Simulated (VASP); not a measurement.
# SnS2 (Berndtite-2T) (P-3m1) in VASP: further runs

The runs below take SnS2 (Berndtite-2T) through single point, with PBE.

All numbers are computed with VASP 6.6.1; they aren't measurements. Logs are shortened: lines on timing, memory, paths and dates and some standing lists are left out, and cuts for length are marked.

### 1 The crystal as given

Symmetry: P-3m1, No. 164, trigonal system. The conventional cell has a = 3.639 Å, b = 3.639 Å, c = 5.868 Å, α = 90.00°, β = 90.00°, γ = 120.00°. Around Sn (site symmetry -3m) lie 6 S at 2.56 Å. Around S (site symmetry 3m) lie 3 Sn at 2.56 Å.

### 2 Single point, PBE, spin-orbit coupling, no magnetisation

INCAR reads:

```
SYSTEM = SnS2
ALGO     = Normal         ! electronic algorithm
EDIFF    = 1E-7           ! SCF threshold, eV
ENCUT    = 650            ! plane-wave cutoff, eV
GGA      = PE             ! functional
GGA_COMPAT= .FALSE.      
ISIF     = 2              ! what is computed and relaxed
ISMEAR   = 0              ! smearing method
LASPH    = .TRUE.         ! aspherical terms in the spheres
LCHARG   = .FALSE.        ! write CHGCAR
LORBIT   = 11             ! projections on sites
LREAL    = .FALSE.        ! projectors in reciprocal space
LSORBIT  = .TRUE.         ! spin-orbit coupling
LWAVE    = .FALSE.        ! write WAVECAR
MAGMOM   = 0 0 0 0 0 0 0 0 0 ! initial moments
NBANDS   = 42             ! bands
NELM     = 100            ! most SCF steps
PREC     = Accurate       ! precision mode
SIGMA    = 0.02           ! smearing width, eV
```

KPOINTS reads:

```
k-points
0
G
  6 6 4
  0 0 0
```

POSCAR reads:

```
SnS2
1.0
    3.6390000000      0.0000000000      0.0000000000
   -1.8195000000      3.1514664444      0.0000000000
    0.0000000000      0.0000000000      5.8680000000
Sn S
1 2
Direct
    0.0000000000      0.0000000000      0.0000000000
    0.6666666667      0.3333333333      0.7500000000
    0.3333333333      0.6666666667      0.2500000000
```

Potentials or basis: VASP PAW PBE potentials, release 64 (Sn_d, S).

The run is started by

```console
> cat potpaw_PBE.64/Sn_d/POTCAR potpaw_PBE.64/S/POTCAR > POTCAR
> mpirun -np 1 vasp_ncl > vasp.out
```

OUTCAR:

```text
SYSTEM = SnS2
   EDIFF = 1E-7
   ENCUT = 650
   GGA = PE
   ISIF = 2
   ISMEAR = 0
   LASPH = .TRUE.
   LORBIT = 11
   LREAL = .FALSE.
   LSORBIT = .TRUE.
   NELM = 100
   PREC = Accurate

 Found     24 irreducible k-points:

 Following reciprocal coordinates:
            Coordinates               Weight
  0.000000  0.000000  0.000000      1.000000
  0.166667  0.000000  0.000000      6.000000
  0.333333  0.000000  0.000000      6.000000
  0.500000  0.000000  0.000000      3.000000
  0.166667  0.166667  0.000000      6.000000
  0.333333  0.166667  0.000000     12.000000
   k-points           NKPTS =     24   k-points in BZ     NKDIM =     24   number of bands    NBANDS=     42
   number of dos      NEDOS =    301   number of ions     NIONS =      3
   total plane-waves  NPLWV =  45000
   dimension x,y,z NGX =    30 NGY =   30 NGZ =   50
   dimension x,y,z NGXF=    60 NGYF=   60 NGZF=  100
   ions per type =               1   2
   NGX,Y,Z   is equivalent  to a cutoff of  13.71, 13.71, 14.17 a.u.
   NGXF,Y,Z  is equivalent  to a cutoff of  27.41, 27.41, 28.33 a.u.
 SYSTEM =  SnS2
   PREC   = accura    normal or accurate (medium, high low for compatibility)
   ISTART =      0    job   : 0-new  1-cont  2-samecut
   ICHARG =      2    charge: 1-file 2-atom 10-const
   ISPIN  =      1    spin polarized calculation?
   LNONCOLLINEAR =      T non collinear calculations
   LSORBIT =      T    spin-orbit coupling
   LASPH  =      T    aspherical Exc in radial PAW
   ENCUT  =  650.0 eV  47.77 Ry    6.91 a.u.   7.56  7.56 12.20*2*pi/ulx,y,z
   NELM   =    100;   NELMIN=  2; NELMDL= -5     # of ELM steps
   EDIFF  = 0.1E-06   stopping-criterion for ELM
   LREAL  =      F    real-space projection
   EDIFFG = 0.1E-05   stopping-criterion for IOM
   NSW    =      0    number of steps for IOM
   IBRION =     -1    ionic relax: 0-MD 1-quasi-New 2-CG
   NFREE  =      0    steps in history (QN), initial steepest desc. (CG)
   ISIF   =      2    stress and relaxation
   ISYM   =      2    0-nonsym 1-usesym 2-fastsym
   POTIM  = 0.5000    time-step for ionic-motion
   TEBEG  =    0.0;   TEEND  =   0.0 temperature during run
   PSTRESS=    0.0 pullay stress
   NELECT =      26.0000    total number of electrons
   NUPDOWN=      -1.0000    fix difference up-down
   EMIN   =  10.00;   EMAX   =-10.00  energy-range for DOS
   EFERMI =   0.00;   METHOD = LEGACY
   ISMEAR =     0;   SIGMA  =   0.02  broadening in eV -4-tet -1-fermi 0-gaus
   EFERMI_NEDOS =   21; number of points for ismear=-14 and -15
   IALGO  =     38    algorithm
   IMIX   =      4    mixing-type and parameters
     AMIX     =   0.40;   BMIX     =  1.00
     AMIX_MAG =   1.60;   BMIX_MAG =  1.00
  volume/ion in A,a.u.               =      22.43       151.38
  Fermi-wavevector in a.u.,A,eV,Ry     =   1.192352  2.253218 19.343434  1.421702
  Thomas-Fermi vector in A             =   2.328392
   LORBIT       =     11    0 simple, 1 ext, 2 COOP (PROOUT), +10 PAW based schemes
   GGA     = PE    functional components
   LHFCALC =     F    Hartree Fock is set to
   AEXX    =    0.0000 exact exchange contribution
   IVDW    =     0    specifies the selected vdW correction
   LEPSILON=     F    determine dielectric tensor
   LRPA    =     F    only Hartree local field effects (RPA)
 Gauss-broadening in eV      SIGMA  =   0.02
  energy-cutoff  :      650.00
  volume of cell :       67.30
 maximum number of plane-waves:      5124
   NGX = 15   NGY = 15   NGZ = 25

 number of electron      25.9999994 magnetization       0.0000000      0.0000000      0.0000000

 number of electron      25.9999994 magnetization      -0.0000000     -0.0000000     -0.0000000

 number of electron      25.9999994 magnetization      -0.0000000     -0.0000000      0.0000000

 number of electron      25.9999994 magnetization      -0.0000000      0.0000000      0.0000000

 Free energy of the ion-electron system (eV)
  ---------------------------------------------------
  ext. energy  EPLUGINS =         0.00000000
  ---------------------------------------------------
  free energy    TOTEN  =       -13.17873606 eV

  energy without entropy =      -13.17873606  energy(sigma->0) =      -13.17873606

 E-fermi :   4.9466     XC(G=0):  -9.6596

 val. band max:        4.8029071277   @ k =   0.0000   0.0000   0.0000
 cond. band min:       6.2797079468   @ k =   0.5000   0.0000   0.2500
 fundamental gap:      1.4768008191
 Fermi energy:         4.9466281457

 k-point     1 :       0.0000    0.0000    0.0000
  band No.  band energies     occupation
      1     -16.7343      1.00000
      2     -16.7343      1.00000
      3     -16.7060      1.00000
      4     -16.7060      1.00000
      5     -15.7221      1.00000
      6     -15.7221      1.00000
[... 30 lines left out ...]
     37      14.3499      0.00000
     38      14.3499      0.00000

 k-point     2 :       0.1667    0.0000    0.0000
  band No.  band energies     occupation
      1     -16.7319      1.00000
      2     -16.7319      1.00000
      3     -16.7077      1.00000
      4     -16.7077      1.00000
      5     -15.7196      1.00000
      6     -15.7196      1.00000
[... 30 lines left out ...]
     37      13.7887      0.00000
     38      13.7887      0.00000
[... 121 lines left out ...]
     37      12.4456      0.00000
     38      12.4456      0.00000

 k-point     6 :       0.3333    0.1667    0.0000
  band No.  band energies     occupation
      1     -16.7303      1.00000
      2     -16.7303      1.00000
      3     -16.7102      1.00000
      4     -16.7102      1.00000
      5     -15.7289      1.00000
      6     -15.7289      1.00000
[... 30 lines left out ...]
     37      13.8324      0.00000
     38      13.8324      0.00000

 [... further k-points ...]

 [bands above 38 left out]

------------------------ aborting loop because EDIFF is reached ----------------------------------------

  FORCE on cell =-STRESS in cart. coord.  units (eV):
  Direction    XX          YY          ZZ          XY          YZ          ZX
  --------------------------------------------------------------------------------------
  -------------------------------------------------------------------------------------
  Total        1.8314587      1.8314587      1.6505151      0.0000000      0.0000000      0.0000000
  in kB       43.6036521     43.6036521     39.2957198      0.0000000      0.0000000      0.0000000
  external PRESSURE =      42.1676747 kB  Pullay stress =       0.0000000 kB

 VOLUME and BASIS-vectors are now :
 -----------------------------------------------------------------------------
  energy-cutoff  :      650.00
  volume of cell :       67.30
      direct lattice vectors                 reciprocal lattice vectors
     3.639000000  0.000000000  0.000000000     0.274800769  0.158656298  0.000000000
    -1.819500000  3.151466444  0.000000000     0.000000000  0.317312596  0.000000000
     0.000000000  0.000000000  5.868000000     0.000000000  0.000000000  0.170415815

 POSITION                                       TOTAL-FORCE (eV/Angst)
 -----------------------------------------------------------------------------------
      0.00000      0.00000      0.00000         0.000000      0.000000      0.000000
      1.81950      1.05049      4.40100         0.000000      0.000000     -0.234392
     -0.00000      2.10098      1.46700        -0.000000      0.000000      0.234392
 -----------------------------------------------------------------------------------
    total drift:                                0.000000      0.000000     -0.000000

  FREE ENERGIE OF THE ION-ELECTRON SYSTEM (eV)
  ---------------------------------------------------
  free  energy   TOTEN  =       -13.1787360597 eV

  energy  without entropy=      -13.1787360597  energy(sigma->0) =      -13.17873606

 Spin-Orbit-Coupling matrix elements

 Ion:    1  E_soc:     -0.0864250
 l=   1
     0.0000000    -0.0084036    -0.0084547
    -0.0084036     0.0000000    -0.0084036
    -0.0084547    -0.0084036     0.0000000
 l=   2
     0.0000000    -0.0011912     0.0000000    -0.0011912    -0.0048132
    -0.0011912     0.0000000    -0.0035967    -0.0011793    -0.0011912
     0.0000000    -0.0035967     0.0000000    -0.0035967     0.0000000
    -0.0011912    -0.0011793    -0.0035967     0.0000000    -0.0011912
    -0.0048132    -0.0011912     0.0000000    -0.0011912     0.0000000
 l=   3
     0.0000000     0.0000000     0.0000000     0.0000000     0.0000000     0.0000000     0.0000000
     0.0000000     0.0000000     0.0000000     0.0000000     0.0000000     0.0000000     0.0000000
     0.0000000     0.0000000     0.0000000     0.0000000     0.0000000     0.0000000     0.0000000
     0.0000000     0.0000000     0.0000000     0.0000000     0.0000000     0.0000000     0.0000000
     0.0000000     0.0000000     0.0000000     0.0000000     0.0000000     0.0000000     0.0000000
     0.0000000     0.0000000     0.0000000     0.0000000     0.0000000     0.0000000     0.0000000
     0.0000000     0.0000000     0.0000000     0.0000000     0.0000000     0.0000000     0.0000000

 Ion:    2  E_soc:     -0.0021618
 l=   1
     0.0000000    -0.0003606    -0.0003596
    -0.0003606     0.0000000    -0.0003606
    -0.0003596    -0.0003606     0.0000000
 l=   2
     0.0000000     0.0000000     0.0000000     0.0000000     0.0000000
     0.0000000     0.0000000     0.0000000     0.0000000     0.0000000
     0.0000000     0.0000000     0.0000000     0.0000000     0.0000000
     0.0000000     0.0000000     0.0000000     0.0000000     0.0000000
     0.0000000     0.0000000     0.0000000     0.0000000     0.0000000
 l=   3
     0.0000000     0.0000000     0.0000000     0.0000000     0.0000000     0.0000000     0.0000000
     0.0000000     0.0000000     0.0000000     0.0000000     0.0000000     0.0000000     0.0000000
     0.0000000     0.0000000     0.0000000     0.0000000     0.0000000     0.0000000     0.0000000
     0.0000000     0.0000000     0.0000000     0.0000000     0.0000000     0.0000000     0.0000000
     0.0000000     0.0000000     0.0000000     0.0000000     0.0000000     0.0000000     0.0000000
     0.0000000     0.0000000     0.0000000     0.0000000     0.0000000     0.0000000     0.0000000
     0.0000000     0.0000000     0.0000000     0.0000000     0.0000000     0.0000000     0.0000000

 Ion:    3  E_soc:     -0.0021618
 l=   1
     0.0000000    -0.0003606    -0.0003596
    -0.0003606     0.0000000    -0.0003606
    -0.0003596    -0.0003606     0.0000000
 l=   2
     0.0000000     0.0000000     0.0000000     0.0000000     0.0000000
     0.0000000     0.0000000     0.0000000     0.0000000     0.0000000
     0.0000000     0.0000000     0.0000000     0.0000000     0.0000000
     0.0000000     0.0000000     0.0000000     0.0000000     0.0000000
     0.0000000     0.0000000     0.0000000     0.0000000     0.0000000
 l=   3
     0.0000000     0.0000000     0.0000000     0.0000000     0.0000000     0.0000000     0.0000000
     0.0000000     0.0000000     0.0000000     0.0000000     0.0000000     0.0000000     0.0000000
     0.0000000     0.0000000     0.0000000     0.0000000     0.0000000     0.0000000     0.0000000
     0.0000000     0.0000000     0.0000000     0.0000000     0.0000000     0.0000000     0.0000000
     0.0000000     0.0000000     0.0000000     0.0000000     0.0000000     0.0000000     0.0000000
     0.0000000     0.0000000     0.0000000     0.0000000     0.0000000     0.0000000     0.0000000
     0.0000000     0.0000000     0.0000000     0.0000000     0.0000000     0.0000000     0.0000000

 total charge

# of ion       s       p       d       tot
------------------------------------------
    1        1.017   1.058  10.153  12.228
    2        1.365   2.346   0.000   3.711
    3        1.365   2.346   0.000   3.711
--------------------------------------------------
tot          3.748   5.749  10.153  19.650

 magnetization (x)

# of ion       s       p       d       tot
------------------------------------------
    1       -0.000   0.000  -0.000  -0.000
    2        0.000   0.000   0.000   0.000
    3        0.000   0.000   0.000   0.000
--------------------------------------------------
tot         -0.000   0.000  -0.000  -0.000

 magnetization (y)

# of ion       s       p       d       tot
------------------------------------------
    1        0.000   0.000   0.000   0.000
    2        0.000  -0.000   0.000  -0.000
    3        0.000  -0.000   0.000  -0.000
--------------------------------------------------
tot          0.000  -0.000   0.000  -0.000

 magnetization (z)

# of ion       s       p       d       tot
------------------------------------------
    1        0.000   0.000   0.000   0.000
    2        0.000   0.000   0.000   0.000
    3        0.000   0.000   0.000   0.000
--------------------------------------------------
tot          0.000   0.000   0.000   0.000
```

Wall time 2.2 min (1 thread of AMD EPYC 9R45 (Zen 5), shared host); peak memory 0.41 GiB.

The run converged, but some of its settings lie outside the range that counts as converged, so its numbers aren't taken as properties of the crystal.

Results:

| Property | Result |
| --- | --- |
| Free energy | -13.1787 eV |
| Pressure | 4.2 GPa |
| Largest force | 0.234 eV/Å |
| Valence electrons inside the program's atomic spheres | Sn 12.23; S 3.71 |

Caveat: this functional lacks dispersion, which binds the layers, so the pressure and a relaxed spacing across them are unreliable.

### 3 Single point, PBE, spin-orbit coupling, no magnetisation

INCAR, as its differences from that of step 2:

```diff
@@ -3,3 +3,3 @@
 EDIFF    = 1E-7           ! SCF threshold, eV
-ENCUT    = 650            ! plane-wave cutoff, eV
+ENCUT    = 400            ! plane-wave cutoff, eV
 GGA      = PE             ! functional
```

KPOINTS reads:

```
k-points
0
G
  9 9 5
  0 0 0
```

POSCAR is that of step 2.

Potentials or basis: VASP PAW PBE potentials, release 64 (Sn_d, S).

The run is started by

```console
> cat potpaw_PBE.64/Sn_d/POTCAR potpaw_PBE.64/S/POTCAR > POTCAR
> mpirun -np 1 vasp_ncl > vasp.out
```

Run time: 2.2 min. Hardware: 1 thread of AMD EPYC 9R45 (Zen 5), shared host; peak memory 0.29 GiB.

These settings aren't checked as converged: the numbers below hold their error.

What came out:

| Item | Value |
| --- | --- |
| Free energy | -13.1841 eV |
| Pressure | 4.1 GPa |
| Largest force | 0.242 eV/Å |
| Valence electrons inside the program's atomic spheres | Sn 12.23; S 3.71 |

Caveat: this functional lacks dispersion, which binds the layers, so the pressure and a relaxed spacing across them are unreliable.

### 4 For comparison

An earlier run on the cell as given: functional PBEsol; potentials or basis VASP PAW PBE potentials, release 64 (Sn_d, S); cutoff 520 eV; k mesh 8 × 8 × 5; occupations fermi-dirac, width 0.05 eV; no spin polarisation.

* Pressure: 1.1 GPa
* Largest force: 0.099 eV/Å
* Band gap on the k mesh: 1.39 eV, indirect (least direct gap 1.87 eV)
